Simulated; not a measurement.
Runs of the program on CaHI. It takes space group P4/nmm (No. 129, tetragonal). Conventional cell: a = 4.071 Å, b = 4.071 Å, c = 8.941 Å, α = 90.00°, β = 90.00°, γ = 90.00°. Around I (site symmetry 4mm) lie 4 Ca at 3.23 Å and 4 H at 3.55 Å. Ca (site symmetry 4mm) has 4 H at 2.49 Å as nearest neighbours. Around H (site symmetry -4m2) lie 4 Ca at 2.49 Å.

| task | level | cell | k mesh | cutoff (eV) | smearing | points for each segment of the path | gap on the mesh (eV) | pressure (GPa) | relaxed volume (Å³/atom) |
| --- | --- | --- | --- | --- | --- | --- | --- | --- | --- |
| relaxation of cell and atoms | r2SCAN | relaxed | 7 × 7 × 3 | 500 | fermi-dirac 0.05 eV | - | 4.14 | 0.0 | 24.46 |
| relaxation of cell and atoms | LDA | relaxed | 7 × 7 × 3 | 420 | fermi-dirac 0.05 eV | - | (a) | 0.0 | (b) |
| relaxation of cell and atoms | PBEsol | relaxed | 7 × 7 × 3 | 420 | fermi-dirac 0.05 eV | - | 3.42 | 0.0 | 23.09 |
| phonons | PBE | as given | 6 × 6 × 4 | 420 | fixed | - | 3.31 | - | - |
| Born charges and dielectric tensor | PBE | as given | 6 × 6 × 4 | 420 | fixed | - | 3.31 | - | - |
| band structure | r2SCAN | as given | 7 × 7 × 3 | 500 | fermi-dirac 0.05 eV | 14 | 3.85 | -1.4 | - |

Alike in all rows: potentials or basis built-in PAW; no spin polarisation.

**Question.** Fill in the values left out.

**Answer.** (a) 3.17; (b) 21.60.

Caveats: spin-orbit coupling is left out, which moves the levels of the heavy elements; the PAW data sets come from PBE, with cores solved anew for the run's functional, which leaves a small shift of forces and pressure (some runs); odd divisions of the mesh miss points on the zone boundary, where band edges often lie, so the gap on the mesh can be too wide (some runs); the plane-wave basis is chosen anew once the cell has moved, so the energies of steps on either side of that aren't comparable (some runs).

A k mesh can miss the band edges, and the runs leave out spin-orbit coupling on I.

Timing: 6 timed runs behind this took 26 s to 3.2 min of wall time each (median 64 s), on 2 threads of AMD EPYC 7R43 (Zen 3). Of these: PBEsol cell relaxation (6 atoms), 26 s; LDA cell relaxation (6 atoms), 31 s; r2SCAN band structure (6 atoms), 52 s; r2SCAN cell relaxation (6 atoms), 76 s; PBE phonon run, 3.2 min. Launch command: `dft run input.yaml --threads 2 --pin off --max-ram 5632MiB --backend cpu --events-out ev --progress --plain --runs-dir out`. The times give a sense of scale, and aren't a controlled comparison. The hosts were shared, and the program was a development build.
